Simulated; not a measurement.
Relativity in NbRu

```
CELL_PARAMETERS angstrom
3.18400 0.00000 0.00000
0.00000 3.18400 0.00000
0.00000 0.00000 3.18400
ATOMIC_POSITIONS crystal
Nb 0.00000 0.00000 0.00000
Ru 0.50000 0.50000 0.50000
```

Atom numbers follow the list: Nb1, Ru2.

The cell is COD entry 1523398, as deposited and not checked against the literature; nothing was relaxed.

Spin polarisation is left out, and whether a magnetic state lies lower isn't shown here.

One fixed cell is solved with PBE by full-potential LAPW under different relativistic treatments. Pressure is positive in compression.

Numerical set-up: a Γ-centred 11×11×11 k mesh, Fermi–Dirac smearing of 0.03 eV, basis error target 0.25 meV/atom, no spin polarisation.

```csv
setting,P (GPa),"lowest level at Γ above −25 eV, from the valence-band top or, without a gap, the Fermi level (eV)"
scalar-relativistic,?,-7.53
non-relativistic,1.69,-6.64
with spin–orbit coupling,?,-7.53
```

(1) Fill in "P (GPa)" for the row "scalar-relativistic".

(2) What belongs in the row "with spin–orbit coupling", column "P (GPa)"?

Answers

(1) -2.40.

(2) -2.31.

Timing: 3 timed runs behind this (inputs of 2 atoms) took 25 s to 5.9 min of wall time each, on one thread of Arm Neoverse V2 (where recorded). Some hosts were shared, so the times are rough. The program was a development build.
